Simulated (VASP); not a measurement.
# SrTe (Pm-3m) in VASP: single point with PBE

Aim: the single point of SrTe with PBE.

All numbers are computed with VASP 6.6.1; they aren't measurements. Logs are shortened: lines on timing, memory, paths and dates and some standing lists are left out, and cuts for length are marked.

### Step 1. The crystal as given

The structure is cubic, space group Pm-3m (No. 221). Conventional cell: a = 4.088 Å, b = 4.088 Å, c = 4.088 Å, α = 90.00°, β = 90.00°, γ = 90.00°. Sr (site symmetry m-3m) has 8 Te at 3.54 Å as nearest neighbours. Around Te (site symmetry m-3m) lie 8 Sr at 3.54 Å.

The cell comes from a database or a generator and needn't be the stable form of this composition.

### Step 2. Single point, PBE

The input, INCAR:

```
PREC     = Accurate       # precision mode
ENCUT    = 520            # plane-wave cutoff, eV
EDIFF    = 1E-6           # SCF threshold, eV
ISMEAR   = -1             # smearing method
SIGMA    = 0.03           # smearing width, eV
LREAL    = False          # projectors in reciprocal space
LASPH    = True           # aspherical terms in the spheres
NELM     = 100            # most SCF steps
ALGO     = Fast           # electronic algorithm
ISIF     = 2              # what is computed and relaxed
LWAVE    = False          # write WAVECAR
LCHARG   = False          # write CHGCAR
GGA      = PE             # functional
NBANDS   = 15             # bands
```

The input, KPOINTS:

```
Automatic mesh
0
Gamma
  7 7 7
```

The input, POSCAR:

```
SrTe
1.0
    4.0879160000      0.0000000000      0.0000000000
    0.0000000000      4.0879160000      0.0000000000
    0.0000000000      0.0000000000      4.0879160000
Sr Te
1 1
Direct
    0.0000000000      0.0000000000      0.0000000000
    0.5000000000      0.5000000000      0.5000000000
```

Potentials or basis: VASP PAW PBE potentials, release 64 (Sr_sv, Te).

Run with:

```
$ cat potpaw_PBE.64/Sr_sv/POTCAR potpaw_PBE.64/Te/POTCAR > POTCAR
$ mpirun -np 1 vasp_std > vasp.out
```

OUTCAR:

```text
PREC = Accurate
   ENCUT = 520
   EDIFF = 1E-6
   ISMEAR = -1
   LREAL = False
   LASPH = True
   NELM = 100
   ISIF = 2
   GGA = PE

 ion  position               nearest neighbor table
   1  0.000  0.000  0.000-   2 3.54   2 3.54   2 3.54   2 3.54   2 3.54   2 3.54   2 3.54   2 3.54

   2  0.500  0.500  0.500-   1 3.54   1 3.54   1 3.54   1 3.54   1 3.54   1 3.54   1 3.54   1 3.54

  LATTYP: Found a simple cubic cell.
 ALAT       =     4.0879160000

  Lattice vectors:

 A1 = (   4.0879160000,   0.0000000000,   0.0000000000)
 A2 = (   0.0000000000,   4.0879160000,   0.0000000000)
 A3 = (   0.0000000000,   0.0000000000,   4.0879160000)

Analysis of symmetry for initial positions (statically):
=====================================================================
 Subroutine PRICEL returns:
 Original cell was already a primitive cell.

 Routine SETGRP: Setting up the symmetry group for a
 simple cubic supercell.

 Subroutine GETGRP returns: Found 48 space group operations
 (whereof 48 operations were pure point group operations)
 out of a pool of 48 trial point group operations.

The static configuration has the point symmetry O_h .

Analysis of symmetry for dynamics (positions and initial velocities):
=====================================================================
 Subroutine PRICEL returns:
 Original cell was already a primitive cell.

 Routine SETGRP: Setting up the symmetry group for a
 simple cubic supercell.

 Subroutine GETGRP returns: Found 48 space group operations
 (whereof 48 operations were pure point group operations)
 out of a pool of 48 trial point group operations.

The dynamic configuration has the point symmetry O_h .

 Subroutine INISYM returns: Found 48 space group operations
 (whereof 48 operations are pure point group operations),
 and found     1 'primitive' translations

----------------------------------------------------------------------------------------

                                     Primitive cell

  volume of cell :      68.3134

  direct lattice vectors                    reciprocal lattice vectors
     4.087916000  0.000000000  0.000000000     0.244623422  0.000000000  0.000000000
     0.000000000  4.087916000  0.000000000     0.000000000  0.244623422  0.000000000
     0.000000000  0.000000000  4.087916000     0.000000000  0.000000000  0.244623422

  length of vectors
     4.087916000  4.087916000  4.087916000     0.244623422  0.244623422  0.244623422

  position of ions in fractional coordinates (direct lattice)
     0.000000000  0.000000000  0.000000000
     0.500000000  0.500000000  0.500000000

  ion indices of the primitive-cell ions
   primitive index   ion index
                 1           1
                 2           2

----------------------------------------------------------------------------------------

 KPOINTS: Automatic mesh

Automatic generation of k-mesh.
 Grid dimensions read from file:
 generate k-points for:    7    7    7

 Generating k-lattice:

  Cartesian coordinates                     Fractional coordinates (reciprocal lattice)
     0.034946203  0.000000000  0.000000000     0.142857143  0.000000000  0.000000000
     0.000000000  0.034946203  0.000000000     0.000000000  0.142857143  0.000000000
     0.000000000  0.000000000  0.034946203     0.000000000  0.000000000  0.142857143

  Length of vectors
     0.034946203  0.034946203  0.034946203

  Shift w.r.t. Gamma in fractional coordinates (k-lattice)
     0.000000000  0.000000000  0.000000000

 Subroutine IBZKPT returns following result:
 ===========================================

 Found     20 irreducible k-points:

 Following reciprocal coordinates:
            Coordinates               Weight
  0.000000  0.000000  0.000000      1.000000
  0.142857  0.000000  0.000000      6.000000
  0.285714  0.000000  0.000000      6.000000
  0.428571  0.000000  0.000000      6.000000
  0.142857  0.142857  0.000000     12.000000
  0.285714  0.142857  0.000000     24.000000
[... 12 lines left out ...]
  0.428571  0.428571  0.285714     24.000000
  0.428571  0.428571  0.428571      8.000000
   k-points           NKPTS =     20   k-points in BZ     NKDIM =     20   number of bands    NBANDS=     15
   number of dos      NEDOS =    301   number of ions     NIONS =      2
   total plane-waves  NPLWV =  27000
   dimension x,y,z NGX =    30 NGY =   30 NGZ =   30
   dimension x,y,z NGXF=    60 NGYF=   60 NGZF=   60
   ions per type =               1   1
   NGX,Y,Z   is equivalent  to a cutoff of  12.20, 12.20, 12.20 a.u.
   NGXF,Y,Z  is equivalent  to a cutoff of  24.40, 24.40, 24.40 a.u.
 SYSTEM =  unknown system
   PREC   = accura    normal or accurate (medium, high low for compatibility)
   ISTART =      0    job   : 0-new  1-cont  2-samecut
   ICHARG =      2    charge: 1-file 2-atom 10-const
   ISPIN  =      1    spin polarized calculation?
   LNONCOLLINEAR =      F non collinear calculations
   LSORBIT =      F    spin-orbit coupling
   LASPH  =      T    aspherical Exc in radial PAW
   ENCUT  =  520.0 eV  38.22 Ry    6.18 a.u.   7.60  7.60  7.60*2*pi/ulx,y,z
   NELM   =    100;   NELMIN=  2; NELMDL= -5     # of ELM steps
   EDIFF  = 0.1E-05   stopping-criterion for ELM
   LREAL  =      F    real-space projection
   EDIFFG = 0.1E-04   stopping-criterion for IOM
   NSW    =      0    number of steps for IOM
   IBRION =     -1    ionic relax: 0-MD 1-quasi-New 2-CG
   NFREE  =      0    steps in history (QN), initial steepest desc. (CG)
   ISIF   =      2    stress and relaxation
   ISYM   =      2    0-nonsym 1-usesym 2-fastsym
   POTIM  = 0.5000    time-step for ionic-motion
   TEBEG  =    0.0;   TEEND  =   0.0 temperature during run
   PSTRESS=    0.0 pullay stress
   NELECT =      16.0000    total number of electrons
   NUPDOWN=      -1.0000    fix difference up-down
   EMIN   =  10.00;   EMAX   =-10.00  energy-range for DOS
   EFERMI =   0.00;   METHOD = LEGACY
   ISMEAR =    -1;   SIGMA  =   0.03  broadening in eV -4-tet -1-fermi 0-gaus
   EFERMI_NEDOS =   21; number of points for ismear=-14 and -15
   IALGO  =     68    algorithm
   IMIX   =      4    mixing-type and parameters
     AMIX     =   0.40;   BMIX     =  1.00
     AMIX_MAG =   1.60;   BMIX_MAG =  1.00
  volume/ion in A,a.u.               =      34.16       230.50
  Fermi-wavevector in a.u.,A,eV,Ry     =   1.009128  1.906975 13.855344  1.018339
  Thomas-Fermi vector in A             =   2.142037
   LORBIT       =      0    0 simple, 1 ext, 2 COOP (PROOUT), +10 PAW based schemes
   GGA     = PE    functional components
   LHFCALC =     F    Hartree Fock is set to
   AEXX    =    0.0000 exact exchange contribution
   IVDW    =     0    specifies the selected vdW correction
   LEPSILON=     F    determine dielectric tensor
   LRPA    =     F    only Hartree local field effects (RPA)
 non-spin polarized calculation
 RMM-DIIS sequential band-by-band and
  energy-cutoff  :      520.00
  volume of cell :       68.31
 maximum number of plane-waves:      1850
   NGX = 15   NGY = 15   NGZ = 15

 number of electron      16.0000000 magnetization

 Free energy of the ion-electron system (eV)
  ---------------------------------------------------
  ext. energy  EPLUGINS =         0.00000000
  ---------------------------------------------------
  free energy    TOTEN  =        -7.78543790 eV

  energy without entropy =       -7.78543786  energy(sigma->0) =       -7.78543788

 E-fermi :   4.8231     XC(G=0):  -8.9435

 val. band max:        4.3907973804   @ k =   0.4286   0.4286   0.0000
 cond. band min:       5.2554626010   @ k =   0.4286   0.4286   0.0000
 fundamental gap:      0.8646652205
 Fermi energy:         4.8231074351

 k-point     1 :       0.0000    0.0000    0.0000
  band No.  band energies     occupation
      1     -31.5134      2.00000
      2     -13.4409      2.00000
      3     -13.4409      2.00000
      4     -13.4409      2.00000
      5      -6.5244      2.00000
      6       3.8012      2.00000
      7       3.8012      2.00000
      8       3.8012      2.00000
      9       5.4359      0.00000
     10       5.4359      0.00000
     11       6.2143      0.00000
     12       9.1431      0.00000
     13       9.1431      0.00000
     14       9.1431      0.00000
     15      12.9458      0.00000

 k-point     2 :       0.1429    0.0000    0.0000
  band No.  band energies     occupation
      1     -31.5117      2.00000
      2     -13.4790      2.00000
      3     -13.4373      2.00000
      4     -13.4373      2.00000
      5      -6.4121      2.00000
      6       2.6554      2.00000
      7       3.7599      2.00000
      8       3.7599      2.00000
      9       5.5633      0.00000
     10       6.0128      0.00000
     11       7.2294      0.00000
     12       9.2012      0.00000
     13       9.2078      0.00000
     14       9.2078      0.00000
     15      11.9739      0.00000

 k-point     3 :       0.2857    0.0000    0.0000
  band No.  band energies     occupation
      1     -31.5080      2.00000
      2     -13.5627      2.00000
      3     -13.4291      2.00000
      4     -13.4291      2.00000
      5      -6.1383      2.00000
      6       1.2331      2.00000
      7       3.6632      2.00000
      8       3.6632      2.00000
      9       5.9069      0.00000
     10       7.0304      0.00000
     11       8.7604      0.00000
     12       9.3410      0.00000
     13       9.4910      0.00000
     14       9.4910      0.00000
     15      10.5627      0.00000

 k-point     4 :       0.4286    0.0000    0.0000
  band No.  band energies     occupation
      1     -31.5050      2.00000
      2     -13.6281      2.00000
      3     -13.4226      2.00000
      4     -13.4226      2.00000
      5      -5.8897      2.00000
      6       0.3750      2.00000
      7       3.5825      2.00000
      8       3.5825      2.00000
      9       6.2841      0.00000
     10       8.3275      0.00000
     11       9.4643      0.00000
     12       9.5875      0.00000
     13       9.5990      0.00000
     14      10.0271      0.00000
     15      10.0271      0.00000
[... 235 lines left out ...]
 k-point    18 :       0.4286    0.2857    0.2857
  band No.  band energies     occupation
      1     -31.4946      2.00000
      2     -13.5790      2.00000
      3     -13.5166      2.00000
      4     -13.5088      2.00000
      5      -5.5517      2.00000
      6       1.3079      2.00000
      7       1.9442      2.00000
      8       2.4039      2.00000
      9       6.6859      0.00000
     10       7.0560      0.00000
     11       7.6244      0.00000
     12      10.0687      0.00000
     13      10.3011      0.00000
     14      10.4807      0.00000
     15      11.6416      0.00000

 k-point    19 :       0.4286    0.4286    0.2857
  band No.  band energies     occupation
      1     -31.4918      2.00000
      2     -13.5679      2.00000
      3     -13.5658      2.00000
      4     -13.5044      2.00000
      5      -5.4215      2.00000
      6       1.4352      2.00000
      7       1.4480      2.00000
      8       2.2115      2.00000
      9       6.4130      0.00000
     10       7.5524      0.00000
     11       7.6306      0.00000
     12      10.1043      0.00000
     13      10.4798      0.00000
     14      10.7807      0.00000
     15      11.3976      0.00000

 k-point    20 :       0.4286    0.4286    0.4286
  band No.  band energies     occupation
      1     -31.4890      2.00000
      2     -13.5583      2.00000
      3     -13.5560      2.00000
      4     -13.5560      2.00000
      5      -5.2544      2.00000
      6       1.3543      2.00000
      7       1.3543      2.00000
      8       1.4749      2.00000
      9       7.3295      0.00000
     10       7.7018      0.00000
     11       7.7018      0.00000
     12      10.7313      0.00000
     13      10.7454      0.00000
     14      10.7880      0.00000
     15      11.1305      0.00000

------------------------ aborting loop because EDIFF is reached ----------------------------------------

  FORCE on cell =-STRESS in cart. coord.  units (eV):
  Direction    XX          YY          ZZ          XY          YZ          ZX
  --------------------------------------------------------------------------------------
  -------------------------------------------------------------------------------------
  Total        0.0200150      0.0200150      0.0200150     -0.0000000      0.0000000     -0.0000000
  in kB        0.4694179      0.4694179      0.4694179     -0.0000000      0.0000000     -0.0000000
  external PRESSURE =       0.4694179 kB  Pullay stress =       0.0000000 kB

 VOLUME and BASIS-vectors are now :
 -----------------------------------------------------------------------------
  energy-cutoff  :      520.00
  volume of cell :       68.31
      direct lattice vectors                 reciprocal lattice vectors
     4.087916000  0.000000000  0.000000000     0.244623422  0.000000000  0.000000000
     0.000000000  4.087916000  0.000000000     0.000000000  0.244623422  0.000000000
     0.000000000  0.000000000  4.087916000     0.000000000  0.000000000  0.244623422

 POSITION                                       TOTAL-FORCE (eV/Angst)
 -----------------------------------------------------------------------------------
      0.00000      0.00000      0.00000         0.000000      0.000000      0.000000
      2.04396      2.04396      2.04396         0.000000      0.000000      0.000000
 -----------------------------------------------------------------------------------
    total drift:                                0.000000     -0.000000     -0.000000

  FREE ENERGIE OF THE ION-ELECTRON SYSTEM (eV)
  ---------------------------------------------------
  free  energy   TOTEN  =        -7.7854378997 eV

  energy  without entropy=       -7.7854378640  energy(sigma->0) =       -7.78543788
```

Wall time 24 s (1 thread of Intel Xeon Platinum 8259CL at 2.50GHz (Skylake/Cascade Lake), shared host); peak memory 0.17 GiB.

What came out:

```yaml
Free_energy: -7.7854 eV
Pressure: 0.0 GPa
Band_gap_on_the_k_mesh: 0.86 eV, direct
```

Levels at points of the mesh, in eV from the valence-band top:
| k point | band 6 | band 7 | band 8 | band 9 | band 10 | band 11 |
| --- | --- | --- | --- | --- | --- | --- |
| (0.00, 0.00, 0.00) | -0.59 | -0.59 | -0.59 | 1.05 | 1.05 | 1.82 |

Caveat: spin-orbit coupling is left out, which moves the levels of the heavy elements; an odd mesh through Γ misses points on the zone boundary, where band edges often lie.
